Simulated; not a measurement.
# Nb2WSe6 in the unnamed code: tuning ndim

Aim: find the choice of ndim that runs Nb2WSe6 fastest, at PBE. This setting moves, with any that are tied to it; all else stays.

Program: the unnamed code. These are calculated values, not measurements. Logs are shortened: lines on timing, memory, paths and dates and some standing lists are left out, and cuts for length are marked.

### 1 The structure

The cell holds a slab with vacuum, 9 atoms: a = 3.396 Å, b = 3.396 Å, c = 31.897 Å, α = 90.00°, β = 90.00°, γ = 120.00°.

### 2 With ndim 1

input.yaml reads:

```yaml
crystal:
  lattice:
    - [3.3963738573, 0.0, 0.0]
    - [-1.6981869286, 2.9413460412, 0.0]
    - [0.0, 0.0, 31.8967421902]
  atoms:
    - { symbol: Se, position: [0.66666667, 0.33333334, 0.2351337311] }
    - { symbol: Nb, position: [0.0, 0.0, 0.2889985924] }
    - { symbol: Se, position: [0.66666667, 0.33333334, 0.3428634537] }
    - { symbol: Se, position: [0.0, 0.0, 0.4481573762] }
    - { symbol: W, position: [0.66666667, 0.33333334, 0.5] }
    - { symbol: Se, position: [0.0, 0.0, 0.5518426238] }
    - { symbol: Se, position: [0.66666667, 0.33333334, 0.6571365463] }
    - { symbol: Nb, position: [0.0, 0.0, 0.7110014076] }
    - { symbol: Se, position: [0.66666667, 0.33333334, 0.7648662689] }
hamiltonian:
  xc: pbe
  pseudopotentials: { kind: paw, source: jth }
kpoints:
  mp_grid: { grid: [7, 7, 1] }
scf:
  occupations: { method: gaussian, width: 0.1 }
  mixing: { ndim: 1 }
output:
  forces: true
  eigenvalues: true
```

Potentials or basis: JTH PAW.

Launch:

```sh
dft run input.yaml --threads 16 --pin off --max-ram 65536MiB --backend cpu --events-out ev --progress --plain --runs-dir out
```

It took 90 s on 16 threads of Arm Neoverse N1, host not shared.

The run was cut off at its time limit.

### 3 With ndim 2

input.yaml, as its differences from that of step 2:

```diff
@@ -22,3 +22,3 @@
   occupations: { method: gaussian, width: 0.1 }
-  mixing: { ndim: 1 }
+  mixing: { ndim: 2 }
 output:
```

Potentials or basis: JTH PAW.

Launch:

```sh
dft run input.yaml --threads 16 --pin off --max-ram 65536MiB --backend cpu --events-out ev --progress --plain --runs-dir out
```

Wall time 13 s (16 threads of Arm Neoverse N1, host not shared); peak memory 3.7 GiB.

It converged, with:

* Free energy: -34901.3798 eV
* Largest force: 0.253 eV/Å
* Band gap on the k mesh: none (metal or under the smearing width)

### 4 With ndim 4

input.yaml, as its differences from that of step 3:

```diff
@@ -22,3 +22,3 @@
   occupations: { method: gaussian, width: 0.1 }
-  mixing: { ndim: 2 }
+  mixing: { ndim: 4 }
 output:
```

Launch:

```sh
dft run input.yaml --threads 16 --pin off --max-ram 65536MiB --backend cpu --events-out ev --progress --plain --runs-dir out
```

It took 8.9 s on 16 threads of Arm Neoverse N1, host not shared; peak memory 3.7 GiB.

The run converged. Its results:

```
Free energy            : -34901.3798 eV
Largest force          : 0.253 eV/Å
Band gap on the k mesh : none (metal or under the smearing width)
```

### 5 With ndim 8

input.yaml, as its differences from that of step 4:

```diff
@@ -22,3 +22,3 @@
   occupations: { method: gaussian, width: 0.1 }
-  mixing: { ndim: 4 }
+  mixing: { ndim: 8 }
 output:
```

Launch:

```sh
dft run input.yaml --threads 16 --pin off --max-ram 65536MiB --backend cpu --events-out ev --progress --plain --runs-dir out
```

Wall time 8.2 s (16 threads of Arm Neoverse N1, host not shared); peak memory 3.8 GiB.

Results (log left out):

* Free energy: -34901.3798 eV
* Largest force: 0.253 eV/Å
* Band gap on the k mesh: none (metal or under the smearing width)

### 6 With ndim 12

input.yaml, as its differences from that of step 5:

```diff
@@ -22,3 +22,3 @@
   occupations: { method: gaussian, width: 0.1 }
-  mixing: { ndim: 8 }
+  mixing: { ndim: 12 }
 output:
```

Potentials or basis: JTH PAW.

Launch:

```sh
dft run input.yaml --threads 16 --pin off --max-ram 65536MiB --backend cpu --events-out ev --progress --plain --runs-dir out
```

Run time: 8.2 s. Hardware: 16 threads of Arm Neoverse N1, host not shared; peak memory 3.7 GiB.

It converged, with:

```yaml
Free_energy: -34901.3798 eV
Largest_force: 0.253 eV/Å
Band_gap_on_the_k_mesh: none (metal or under the smearing width)
```

### 7 With ndim 20

input.yaml, as its differences from that of step 6:

```diff
@@ -22,3 +22,3 @@
   occupations: { method: gaussian, width: 0.1 }
-  mixing: { ndim: 12 }
+  mixing: { ndim: 20 }
 output:
```

Potentials or basis: JTH PAW.

Launch:

```sh
dft run input.yaml --threads 16 --pin off --max-ram 65536MiB --backend cpu --events-out ev --progress --plain --runs-dir out
```

Output:

```text
Warning: the checks of this Se dataset prove no rule for summing its radial tables, as where they were carried onto another mesh than they were made on, and Gregory's rule is taken, under which a leading mesh point left out moves its sums only by what lay on the interval it spanned. That does not make them correct, and they differ from Quantum ESPRESSO's on this file; a re-export a fraction of a mesh step off can move them. hamiltonian.pseudopotentials.radial_quadrature: simpson_from_first_knot sums it by `pw.x`'s rule; on a PAW file no value gives `pw.x`'s numbers. What more to know: hamiltonian.pseudopotentials.radial_quadrature, in the input reference
Warning: the checks of this Nb dataset prove no rule for summing its radial tables, as where they were carried onto another mesh than they were made on, and Gregory's rule is taken, under which a leading mesh point left out moves its sums only by what lay on the interval it spanned. That does not make them correct, and they differ from Quantum ESPRESSO's on this file; a re-export a fraction of a mesh step off can move them. hamiltonian.pseudopotentials.radial_quadrature: simpson_from_first_knot sums it by `pw.x`'s rule; on a PAW file no value gives `pw.x`'s numbers. What more to know: hamiltonian.pseudopotentials.radial_quadrature, in the input reference
Warning: the checks of this W dataset prove no rule for summing its radial tables, as where they were carried onto another mesh than they were made on, and Gregory's rule is taken, under which a leading mesh point left out moves its sums only by what lay on the interval it spanned. That does not make them correct, and they differ from Quantum ESPRESSO's on this file; a re-export a fraction of a mesh step off can move them. hamiltonian.pseudopotentials.radial_quadrature: simpson_from_first_knot sums it by `pw.x`'s rule; on a PAW file no value gives `pw.x`'s numbers. What more to know: hamiltonian.pseudopotentials.radial_quadrature, in the input reference
Warning: RAYON_NUM_THREADS=56 ignored (pool sized by the plan → 16); use --threads N
Engine: dft, aarch64-unknown-linux-gnu
Pseudopotentials: kind: paw
Pseudopotential: Se, paw, valence charge 6, recommended cutoff 270 eV (normal), Se.paw
Pseudopotential: Nb, paw, valence charge 13, recommended cutoff 1170 eV (normal), Nb.paw
Pseudopotential: W, paw, valence charge 14, recommended cutoff 1290 eV (normal), W.paw
Functional definition: PBE
  parameter kappa = 0.804
  parameter beta = 0.06672455060314922
  exchange = pbe_x(kappa = kappa, mu = beta*pi^2/3)
  correlation = pbe_c(beta = beta)
Crystal: 9 atoms, lattice volume = 318.646 Å³
Basis set: ecut = 1290 eV, 33391 PW (Γ), exchange–correlation on 100×100×960 points (8 copies of the dense FFT grid, shifted against one another)
Bands: 47, of which v1, the nominal top of the filled ones, is band 38 counted from 1 (37 counted from 0)
Symmetry: 12 space group operations
Space group: P-6m2 (ITA 187), of the structure as read, at distance tolerance 6.8e-5 Å
k-points: 8 of 49 (time reversal used)
Non-local potential: Se, projectors of the file, l = 0: 2, l = 1: 2
Non-local potential: Nb, projectors of the file, l = 0: 2, l = 1: 2, l = 2: 2
Non-local potential: W, projectors of the file, l = 0: 2, l = 1: 2, l = 2: 2
PAW form: soft (Blöchl's): semilocal exchange-correlation on the pseudo side does not see the compensation charge
PAW one-centre angular grid: Se, 110 points (default); XC on 96 Gauss nodes
PAW one-centre angular grid: Nb, 590 points (default); XC on 64 Gauss nodes
[... 16 lines left out ...]
SCF iter  10: F=—  HF=-34901.379780 eV  |F-HF|=—  |Δ(HF+E_count)|=   3.88e-5  Δρ=1.12e-5  dr2=5.38e-7  ethr=6.16e-9  ⟨swp⟩=3.2  Hψ=757  notcnv=0  defer=6
SCF iter  11: F=-34901.379780 eV  HF=-34901.379780 eV  |F-HF|=2.18e-10  |Δ(HF+E_count)|=   5.49e-9  Δρ=2.31e-6  dr2=2.30e-8  ethr=1.32e-10  ⟨swp⟩=14.2  Hψ=2104  notcnv=0
SCF 1 converged in 11 iterations: F = -34901.379780 eV  dr2 = 2.30e-8
SCF converged after 11 iterations
Free energy (F): -34901.379780 eV
Harris-Foulkes:  -34901.379780 eV  (|F-HF|=2.18e-10)
Internal energy: -34901.343030 eV  (E = F + TS)
E sigma→0 (E₀):  -34901.361405 eV
Entropy (-TS):   -0.036750 eV (-4.083 meV/atom)
Fermi energy:    3.542242 eV
--- Per-component energies (eV) ---
  E_band       = -958.613602
  E_kinetic    = 1454.962762
  E_local      = -48223.704741  (includes V_loc(G=0)·N_el)
  E_nonlocal   = 1270.256752
  E_hartree    = 23165.717440
  E_xc         = -1599.400492
  E_vxc        = -1124.497346  (∫ρ·V_xc dr)
  E_paw        = -28154.037609  (= ΣΔE_a)
  E_vpaw       = -667.048785  (= ΣTr[D̂ρ^β])
  E_aug_tail   = 0.000007  (compensation charges beyond the density's cutoff)
  E_ewald      = 17184.862851
  E_smearing   = -0.036750  (= −TS)
  E_closure    = -0.000000  (closes the sum)
  Σ components = -34901.379780   (vs F -34901.379780, Δ=0.00e0)
--- Forces (eV/Å), atoms counted from 1 ---
  atom   1  Se    -0.00000000     0.00000000     0.13465683
  atom   2  Nb     0.00000000     0.00000000     0.07185205
  atom   3  Se    -0.00000000     0.00000000    -0.25269122
  atom   4  Se     0.00000000    -0.00000000     0.05397685
  atom   5  W      0.00000000     0.00000000    -0.00000000
  atom   6  Se     0.00000000    -0.00000000    -0.05397685
  atom   7  Se    -0.00000000     0.00000000     0.25269122
  atom   8  Nb     0.00000000     0.00000000    -0.07185205
  atom   9  Se    -0.00000000     0.00000000    -0.13465683
  max |Σ_I F_I| component: 2.58e-16 eV/Å
--- Band table (eV; the first three rows and the last of 8) ---
  k-point 0: bands = ["-70.6964", "-51.3615", "-51.3615", "-34.8645", "-34.8222", "-34.8222", "-27.4541", "-27.4541", "-27.3139", "-27.3139", "-27.3139", "-27.3139", "-11.0191", "-10.1367", "-10.1139", "-9.7607", "-9.2042", "-9.1904", "-2.5192", "-1.4567", "-1.3316", "1.0137", "1.0137", "1.1484", "1.8682", "1.9623", "1.9623", "1.9630", "1.9630", "2.0884", "2.0884", "2.5209", "2.9453", "2.9453", "2.9456", "2.9456", "3.4543", "4.1008", "4.1393", "6.2003", "6.2003", "6.3969", "6.3969", "6.6733"]
  k-point 1: bands = ["-70.6952", "-51.3563", "-51.3563", "-34.8589", "-34.8530", "-34.8295", "-27.4416", "-27.4416", "-27.3720", "-27.3720", "-27.3270", "-27.3270", "-10.7567", "-9.8996", "-9.8708", "-9.6274", "-9.0828", "-9.0715", "-2.1841", "-1.1497", "-1.0144", "0.2421", "0.7259", "1.2180", "1.2189", "1.2643", "1.4254", "1.4917", "1.6741", "2.1966", "2.1970", "2.3415", "2.5219", "2.5222", "2.7546", "2.9199", "3.2694", "3.8413", "3.8712", "5.7753", "5.8626", "6.0810", "6.1950", "6.2055"]
  k-point 2: bands = ["-70.6926", "-51.3447", "-51.3447", "-34.9217", "-34.8462", "-34.8460", "-27.5002", "-27.5002", "-27.4134", "-27.4134", "-27.3563", "-27.3563", "-10.0888", "-9.3727", "-9.2607", "-9.2255", "-8.7796", "-8.7743", "-1.5925", "-1.0031", "-0.7191", "-0.5593", "-0.2740", "0.1020", "0.1179", "0.3599", "0.3944", "0.9752", "1.7986", "1.8148", "1.8167", "1.8567", "2.2092", "2.3468", "2.5553", "2.6977", "2.6982", "3.2535", "3.2594", "5.4958", "5.6373", "5.9207", "6.1480", "6.1989"]
  k-point 7: bands = ["-70.6896", "-51.3316", "-51.3316", "-34.9537", "-34.9090", "-34.8319", "-27.5589", "-27.5589", "-27.4733", "-27.4733", "-27.3816", "-27.3816", "-9.1605", "-8.8953", "-8.4458", "-8.4453", "-8.3514", "-8.3514", "-1.7876", "-1.5008", "-0.8326", "-0.7931", "-0.7515", "-0.7383", "-0.4079", "-0.1046", "0.1405", "0.3723", "0.4400", "0.6879", "0.7118", "0.8902", "0.9568", "1.5231", "1.8840", "1.9268", "3.2322", "3.9661", "3.9709", "5.0888", "5.9935", "5.9989", "6.3057", "6.4009"]
```

Run time: 8.2 s. Hardware: 16 threads of Arm Neoverse N1, host not shared; peak memory 3.7 GiB.

Results:

| Property | Result |
| --- | --- |
| Free energy | -34901.3798 eV |
| Largest force | 0.253 eV/Å |
| Band gap on the k mesh | none (metal or under the smearing width) |

### 8 The series at a glance

| ndim | energy less the last converged row (meV/atom) | SCF cycles | wall time (s) | peak memory (GiB) |
| --- | --- | --- | --- | --- |
| 1 | timed out after 90 s | - | - | - |
| 2 | 0.00 | 19 | 13 | 3.7 |
| 4 | 0.00 | 12 | 8.9 | 3.7 |
| 8 | 0.00 | 11 | 8.2 | 3.8 |
| 12 | 0.00 | 11 | 8.2 | 3.7 |
| 20 | 0.00 | 11 | 8.2 | 3.7 |

Fastest here: 20 (8.2 s), level within noise with 4, 8, 12; slowest of those that converged: 2 (13 s). These are single runs, one after another on one machine, so differences under about a fifth mean little.
